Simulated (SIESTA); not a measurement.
Crystal: PtS.

```
Pt S
1.0
     3.49446    0.00000    0.00000
     0.00000    3.49446    0.00000
     0.00000    0.00000    6.11629
Pt S
2 2
Direct
  0.00000 0.50000 0.00000
  0.50000 0.00000 0.50000
  0.00000 0.00000 0.25000
  0.00000 0.00000 0.75000
```

The cell comes from a database or a generator and needn't be the stable form of this composition.

Base run:

- Program: SIESTA 5.4.2
- Functional: PBEsol
- Potentials or basis: PseudoDojo 0.4 standard (PBEsol files)
- Basis: DZP (energy shift 0.003 Ry; two zetas on semicore shells)
- Grid cutoff: 800 Ry
- Energy shift: 0.003 Ry
- k mesh: 8 × 8 × 5
- Occupations: fermi-dirac, width 0.05 eV
- Spin: no spin polarisation

Its results: band gap on the k mesh 0.19 eV, direct; pressure -0.9 GPa.

Task: The run is repeated on the same cell with these changes: functional from PBEsol to LDA; potentials or basis from PseudoDojo 0.4 standard (PBEsol files) to PseudoDojo 0.4 standard (LDA files). What comes out?

Result: Band gap on the k mesh 0.16 eV, direct; pressure -4.0 GPa.

Caveats: short orbitals over semicore shells can move pressures by several GPa; spin-orbit coupling is left out, which moves the levels of the heavy elements; the basis of atomic orbitals isn't converged, which shifts pressures, moduli and gaps.

Not every run made on this cell is shown here.

Wall time of the runs with 4 atoms in the input: LDA band structure, 48 s; PBEsol band structure, 50 s. They ran on one thread of Arm Neoverse V2. Launch command: `siesta < PtS.fdf > PtS.out 2>&1`. Each time covers all that its run computed. The hosts were shared, so the times are rough.
